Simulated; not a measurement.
**RbAu: one input, then a changed one**

Structure: COD 1517938, as refined from experiment and not relaxed.

First run: DFT, PBE, PAW with the program's default frozen-core files, fully relativistic files with spin-orbit coupling.

Command: `dft run input.yaml --threads 1 --pin off --max-ram 2048MiB --backend cpu --events-out ev --progress --plain --runs-dir out` The run took 31 s on 1 thread of Arm Neoverse V2 (shared host).

```yaml
crystal:
  lattice:
    - [4.098, 0.0, 0.0]
    - [0.0, 4.098, 0.0]
    - [0.0, 0.0, 4.098]
  atoms:
    - { symbol: Rb, position: [0.5, 0.5, 0.5] }
    - { symbol: Au, position: [0.0, 0.0, 0.0] }
kpoints:
  mp_grid: { grid: [9, 9, 9] }
  band_path:
    path:
      - [0.0, 0.0, 0.0]
      - [0.0, 0.5, 0.0]
      - [0.5, 0.5, 0.0]
      - [0.0, 0.0, 0.0]
      - [0.5, 0.5, 0.5]
      - [0.0, 0.5, 0.0]
      - [0.5, 0.5, 0.5]
      - [0.5, 0.5, 0.0]
    npoints: 5
scf:
  occupations: { method: fermi_dirac, width: 0.05 }
hamiltonian:
  xc: pbe
  pseudopotentials: { kind: paw_fr }
output:
  forces: true
  stress: true
  eigenvalues: true
  efg: { contact_densities: true }
magnetization:
  noncollinear: true
  spin_orbit: true
```

Result: converged; pressure 0.93 GPa; gap on the k mesh 0.79 eV (the mesh can miss the band edges); 10 SCF iterations.

The input is then changed:

```diff
@@ -21,5 +21,6 @@
     npoints: 5
 scf:
-  occupations: { method: fermi_dirac, width: 0.05 }
+  occupations: { method: fermi_dirac, width: 0.01 }
+  mixing: { algorithm: anderson, beta: 0.3 }
 hamiltonian:
   xc: pbe
```

Problem. What does the second run give?

Solution. It converged; energy at zero smearing 0.0 meV/atom from the first run; pressure 0.94 GPa; gap on the k mesh 0.79 eV (the mesh can miss the band edges); 11 SCF iterations.

The results part of its log:

```
SCF 1 converged in 11 iterations: F = -16455.071615 eV  dr2 = 7.12e-8
  greatest PAW one-centre occupation: 1.000 electrons in one spin orbital (limit 2), on the Au atom at site 1 (counted from 0), in its partial waves of l = 0
NSCF: frozen V_eff on 36 k-points
SCF converged after 11 iterations
Stability not checked: this state was not tested for a lower state beside it, because the mixer in use, unlike msr1, does not test its closes by its own steps (another_mixer; see scf.mixing.algorithm and scf.lower_state_search)
Magnetization: |M| = 0.0000 μB,  M = (+0.0000, +0.0000, +0.0000) μB
Absolute magnetization: 0.0000 μB (∫|m|)
  site 0: m = (+0.0000, +0.0000, +0.0000) μB, |m| = 0.0000 μB  (R = 1.46 Å)
  site 1: m = (+0.0000, +0.0000, +0.0000) μB, |m| = 0.0000 μB  (R = 1.46 Å)
Free energy (F): -16455.071615 eV
Harris-Foulkes:  -16455.071615 eV  (|F-HF|=1.67e-8)
Internal energy: -16455.071615 eV  (E = F + TS)
E sigma→0 (E₀):  -16455.071615 eV
Fermi energy:    7.328204 eV
--- Per-component energies (eV) ---
  E_band       = -495.223029
  E_kinetic    = 801.747225
  E_local      = -3460.387639  (includes V_loc(G=0)·N_el)
  E_nonlocal   = 232.923143
  E_hartree    = 1369.256489
  E_xc         = -359.414692
  E_vxc        = -412.891379  (∫ρ·V_xc dr)
  E_paw        = -12354.026231  (= ΣΔE_a)
  E_vpaw       = -395.136638  (= ΣTr[D̂ρ^β])
  E_aug_tail   = 0.001323  (compensation charges beyond the density's cutoff)
  E_ewald      = -2685.171234
  E_smearing   = -0.000000  (= −TS)
  E_closure    = -0.000000  (closes the sum)
  Σ components = -16455.071615   (vs F -16455.071615, Δ=0.00e0)
--- Forces (eV/Å), atoms counted from 1 ---
  atom   1  Rb     0.00000000    -0.00000000     0.00000000
  atom   2  Au     0.00000000    -0.00000000     0.00000000
  max |Σ_I F_I| component: 2.13e-29 eV/Å
--- Stress (GPa, compression-positive) ---
        0.935118       0.000000       0.000000
        0.000000       0.935118       0.000000
        0.000000       0.000000       0.935118
  P = ⅓ Tr σ = 0.9351 GPa (9.351 kbar)
--- PAW observables at the nuclei: V_zz in 10²¹ V/m², potentials from the cell's mean, atoms counted from 1 ---
  atom   1  Rb V_zz =    +0.000000   η = 0.0000   by run symmetry: forbidden
            electrostatic potential = -5308.414155 V   contact ρ = 362385.244216 e/Å³
  atom   2  Au V_zz =    -0.000000   η = 0.0000   by run symmetry: forbidden
            electrostatic potential = -16532.790259 V   contact ρ = 13221733.894248 e/Å³
--- Band table (eV; the first three rows and the last of 35) ---
  k-point 0: bands = ["-96.5729", "-96.5729", "-60.3282", "-60.3282", "-43.8149", "-43.8149", "-43.8149", "-43.8149", "-19.7086", "-19.7086", "-4.2973", "-4.2973", "-3.4078", "-3.4078", "-3.4078", "-3.4078", "3.3776", "3.3776", "3.5952", "3.5952", "3.5952", "3.5952", "5.0250", "5.0250", "5.0250", "5.0250", "5.3365", "5.3365", "12.0173", "12.0173", "12.0173", "12.0173", "12.6929", "12.6929", "14.0053", "14.0053"]
  k-point 1: bands = ["-96.5729", "-96.5729", "-60.3282", "-60.3282", "-43.8150", "-43.8150", "-43.8148", "-43.8148", "-19.7060", "-19.7060", "-4.3118", "-4.3118", "-3.4452", "-3.4452", "-3.4046", "-3.4046", "3.5260", "3.5260", "3.6004", "3.6004", "3.6213", "3.6213", "5.0320", "5.0320", "5.0448", "5.0448", "5.3324", "5.3324", "11.4873", "11.4873", "12.0129", "12.0129", "12.7617", "12.7617", "13.6547", "13.6547"]
  k-point 2: bands = ["-96.5729", "-96.5729", "-60.3282", "-60.3282", "-43.8152", "-43.8152", "-43.8148", "-43.8148", "-19.6994", "-19.6994", "-4.3544", "-4.3544", "-3.5288", "-3.5288", "-3.3966", "-3.3966", "3.6134", "3.6134", "3.6536", "3.6536", "3.9705", "3.9705", "5.0496", "5.0496", "5.1107", "5.1107", "5.3230", "5.3230", "10.2300", "10.2300", "12.0011", "12.0011", "12.5516", "12.5516", "13.1592", "13.1592"]
  k-point 34: bands = ["-96.5729", "-96.5729", "-60.3283", "-60.3283", "-43.8160", "-43.8160", "-43.8160", "-43.8160", "-19.6474", "-19.6474", "-4.5415", "-4.5415", "-3.7016", "-3.7016", "-3.7012", "-3.7012", "3.7706", "3.7706", "3.7850", "3.7850", "5.1026", "5.1026", "5.4258", "5.4258", "5.4285", "5.4285", "6.9339", "6.9339", "8.6763", "8.6763", "9.2479", "9.2479", "9.5690", "9.5690", "15.0744", "15.0744"]
```
